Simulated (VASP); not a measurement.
Crystal: K2S.

```
K S
1.0
     0.00000    3.70694    3.70694
     3.70694    0.00000    3.70694
     3.70694    3.70694    0.00000
K S
2 1
Direct
  0.25000 0.25000 0.25000
  0.75000 0.75000 0.75000
  0.00000 0.00000 0.00000
```

The cell is a database's computed one.

Base run:

```yaml
Program: VASP 6.6.1
Functional: PBE0
Potentials_or_basis: VASP PAW PBE potentials, release 64 (K_sv, S)
Cutoff: 520 eV
k_mesh: 4 × 4 × 4
Occupations: gaussian, width 0.02 eV
Spin: no spin polarisation
```

Its results: band gap on the k mesh 4.00 eV, indirect (least direct gap 4.18 eV); pressure 0.1 GPa.

Question: The run is repeated on the same cell with these changes: functional from PBE0 to HSE06. What comes out?

Answer: Band gap on the k mesh 3.32 eV, indirect (least direct gap 3.50 eV); pressure 0.1 GPa.

Caveats: the PAW data sets were made with another functional, which shifts forces and pressure a little.

Wall time of the runs with 3 atoms in the input: PBE0 band structure, 14 min; HSE06 band structure, 15 min. They ran on 4 MPI ranks of Intel Xeon Platinum 8488C (Sapphire Rapids). This isn't a like-for-like benchmark. The hosts were shared with other jobs.
